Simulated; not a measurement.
Computed with an electronic-structure code, DFT PBE, scalar-relativistic, plane waves, PAW.

Levels along Γ–X–S–Y–Γ–Z–U–R–T–Z | X–U | Y–T | S–R, in eV from the Fermi level, sorted by energy at each point. Points in fractions of the primitive reciprocal vectors: Γ (0.000 0.000 0.000), X (0.500 0.000 0.000), S (0.500 0.500 0.000), Y (0.000 0.500 0.000), Z (0.000 0.000 0.500), U (0.500 0.000 0.500), R (0.500 0.500 0.500), T (0.000 0.500 0.500).
```
point  k (1/Å, with 2π)  band 49  band 50  band 51  band 52  band 53  band 54  band 55
    Γ             0.000    -0.80    -0.76    -0.39    -0.32     0.57     0.59     0.69
    -             0.063    -0.84    -0.75    -0.35    -0.33     0.44     0.63     0.78
    -             0.126    -0.92    -0.73    -0.41    -0.17     0.28     0.70     0.73
    -             0.190    -1.00    -0.75    -0.45     0.03     0.13     0.68     0.69
    -             0.253    -1.05    -0.81    -0.44     0.01     0.24     0.55     0.69
    -             0.316    -1.07    -0.89    -0.38    -0.08     0.38     0.46     0.53
    -             0.379    -1.07    -0.97    -0.28    -0.13     0.25     0.36     0.66
    X             0.442    -1.03    -1.03    -0.18    -0.18     0.24     0.24     0.80
    -             0.556    -1.11    -1.11    -0.27    -0.27     0.46     0.46     0.87
    -             0.670    -1.28    -1.28    -0.51    -0.51     0.87     0.87     1.13
    -             0.783    -1.50    -1.50    -0.81    -0.81     1.13     1.13     1.59
    -             0.897    -1.72    -1.72    -1.11    -1.11     1.40     1.40     1.96
    -             1.011    -1.87    -1.87    -1.39    -1.39     1.69     1.69     2.23
    -             1.125    -1.90    -1.90    -1.63    -1.63     2.02     2.02     2.39
    S             1.239    -1.82    -1.82    -1.82    -1.82     2.31     2.31     2.31
    -             1.302    -1.83    -1.83    -1.79    -1.79     2.26     2.26     2.33
    -             1.365    -1.84    -1.84    -1.74    -1.74     2.21     2.21     2.33
    -             1.428    -1.83    -1.83    -1.69    -1.69     2.15     2.15     2.29
    -             1.491    -1.82    -1.82    -1.63    -1.63     2.12     2.12     2.24
    -             1.555    -1.80    -1.80    -1.58    -1.58     2.10     2.10     2.19
    -             1.618    -1.79    -1.79    -1.55    -1.55     2.11     2.11     2.16
    Y             1.681    -1.79    -1.79    -1.54    -1.54     2.11     2.11     2.15
    -             1.795    -2.04    -1.58    -1.48    -1.47     1.85     2.02     2.06
    -             1.909    -1.91    -1.53    -1.37    -1.18     1.32     1.86     2.03
    -             2.022    -1.55    -1.40    -1.21    -0.94     0.82     1.66     1.71
    -             2.136    -1.21    -1.11    -0.99    -0.82     0.47     1.33     1.39
    -             2.250    -1.02    -0.94    -0.73    -0.68     0.37     0.96     1.15
    -             2.364    -0.92    -0.87    -0.50    -0.39     0.47     0.67     0.82
    Γ             2.478    -0.80    -0.76    -0.39    -0.32     0.57     0.59     0.69
    -             2.560    -0.74    -0.72    -0.38    -0.34     0.55     0.58     0.73
    -             2.643    -0.62    -0.62    -0.41    -0.33     0.45     0.59     0.60
    -             2.726    -0.54    -0.52    -0.49    -0.21     0.17     0.33     0.64
    -             2.809    -0.74    -0.45    -0.39    -0.09     0.01     0.15     0.72
    -             2.891    -0.97    -0.39    -0.37    -0.33     0.21     0.30     0.82
    -             2.974    -1.16    -0.67    -0.35    -0.31     0.49     0.60     0.93
    Z             3.057    -0.94    -0.94    -0.32    -0.32     0.87     0.87     0.88
    -             3.120    -0.97    -0.97    -0.35    -0.35     0.81     0.81     0.89
    -             3.183    -1.01    -1.01    -0.45    -0.45     0.70     0.70     0.93
    -             3.246    -1.03    -1.03    -0.57    -0.57     0.63     0.63     0.97
    -             3.309    -1.01    -1.01    -0.69    -0.69     0.58     0.58     1.01
    -             3.373    -0.97    -0.97    -0.79    -0.79     0.56     0.56     1.04
    -             3.436    -0.93    -0.93    -0.86    -0.86     0.55     0.55     1.05
    U             3.499    -0.92    -0.92    -0.89    -0.89     0.55     0.55     1.06
    -             3.613    -0.97    -0.97    -0.76    -0.76     0.55     0.55     1.01
    -             3.727    -1.18    -1.18    -0.51    -0.51     0.63     0.63     0.96
    -             3.840    -1.41    -1.41    -0.56    -0.56     0.86     0.86     0.98
    -             3.954    -1.60    -1.60    -0.80    -0.80     1.09     1.09     1.10
    -             4.068    -1.68    -1.68    -1.08    -1.08     1.31     1.31     1.31
    -             4.182    -1.64    -1.64    -1.32    -1.32     1.54     1.54     1.59
    R             4.296    -1.51    -1.51    -1.51    -1.51     1.71     1.71     1.71
    -             4.359    -1.52    -1.52    -1.43    -1.43     1.45     1.45     1.81
    -             4.422    -1.47    -1.47    -1.31    -1.31     1.16     1.16     1.71
    -             4.485    -1.35    -1.35    -1.15    -1.15     0.85     0.85     1.50
    -             4.548    -1.21    -1.21    -0.98    -0.98     0.57     0.57     1.27
    -             4.611    -1.05    -1.05    -0.82    -0.82     0.31     0.31     1.06
    -             4.675    -0.91    -0.91    -0.69    -0.69     0.11     0.11     0.90
    T             4.738    -0.85    -0.85    -0.65    -0.65     0.04     0.04     0.84
    -             4.852    -0.96    -0.96    -0.61    -0.61     0.12     0.12     0.95
    -             4.965    -1.19    -1.19    -0.48    -0.48     0.28     0.28     1.16
    -             5.079    -1.39    -1.39    -0.27    -0.27     0.48     0.48     1.08
    -             5.193    -1.49    -1.49     0.03     0.03     0.58     0.58     0.83
    -             5.307    -1.30    -1.30     0.23     0.23     0.38     0.38     0.98
    -             5.421    -1.05    -1.05    -0.13    -0.13     0.70     0.70     1.04
    Z             5.535    -0.94    -0.94    -0.32    -0.32     0.87     0.87     0.88
    X             5.535    -1.03    -1.03    -0.18    -0.18     0.24     0.24     0.80
    -             5.617    -1.01    -1.01    -0.22    -0.22     0.28     0.28     0.76
    -             5.700    -0.95    -0.95    -0.30    -0.30     0.36     0.36     0.69
    -             5.783    -0.90    -0.90    -0.41    -0.41     0.47     0.47     0.67
    -             5.865    -0.87    -0.87    -0.56    -0.56     0.52     0.52     0.72
    -             5.948    -0.87    -0.87    -0.73    -0.73     0.51     0.51     0.85
    -             6.031    -0.88    -0.88    -0.87    -0.87     0.53     0.53     0.99
    U             6.114    -0.92    -0.92    -0.89    -0.89     0.55     0.55     1.06
    Y             6.114    -1.79    -1.79    -1.54    -1.54     2.11     2.11     2.15
    -             6.197    -1.70    -1.70    -1.53    -1.53     1.80     1.80     2.24
    -             6.279    -1.51    -1.51    -1.47    -1.47     1.37     1.37     2.20
    -             6.362    -1.46    -1.46    -1.19    -1.19     0.91     0.91     2.11
    -             6.445    -1.38    -1.38    -0.86    -0.86     0.45     0.45     1.84
    -             6.528    -1.25    -1.25    -0.51    -0.51     0.02     0.02     1.44
    -             6.610    -1.05    -1.05    -0.40    -0.40    -0.14    -0.14     1.04
    T             6.693    -0.85    -0.85    -0.65    -0.65     0.04     0.04     0.84
    S             6.693    -1.82    -1.82    -1.82    -1.82     2.31     2.31     2.31
    -             6.776    -1.79    -1.79    -1.79    -1.79     2.27     2.27     2.27
    -             6.859    -1.74    -1.74    -1.74    -1.74     2.15     2.15     2.15
    -             6.941    -1.66    -1.66    -1.66    -1.66     2.01     2.01     2.01
    -             7.024    -1.59    -1.59    -1.59    -1.59     1.87     1.87     1.87
    -             7.107    -1.54    -1.54    -1.54    -1.54     1.77     1.77     1.77
    -             7.190    -1.52    -1.52    -1.52    -1.52     1.72     1.72     1.72
    R             7.272    -1.51    -1.51    -1.51    -1.51     1.71     1.71     1.71
```

The cell has space group Pnma, 8 atoms and 104 electrons in the valence of the PAW potentials, and holds 2 elements, among them Zr; it is relaxed at this level.

Cutoff 420 eV, k mesh 6×10×8. No spin polarisation.

Q: Which material gives these bands?

A: ZrGe, conventional cell a = 7.106 Å, b = 3.943 Å, c = 5.423 Å, α = 90.00°, β = 90.00°, γ = 90.00°. Other compounds weren't ruled out.

It was relaxed from a Materials Project cell.

Wall-clock times with 8 atoms in the input, where recorded: PBE single point, 4.9 min; PBE cell relaxation, 12 min. They ran on one thread of Intel Xeon at 2.7 GHz. Launch command: `dft run input.yaml --threads 1 --pin off --max-ram 2560MiB --backend cpu --events-out ev --progress --plain --runs-dir out`. The times give a sense of scale, and aren't a controlled comparison. The hosts were shared, and the program was a development build.
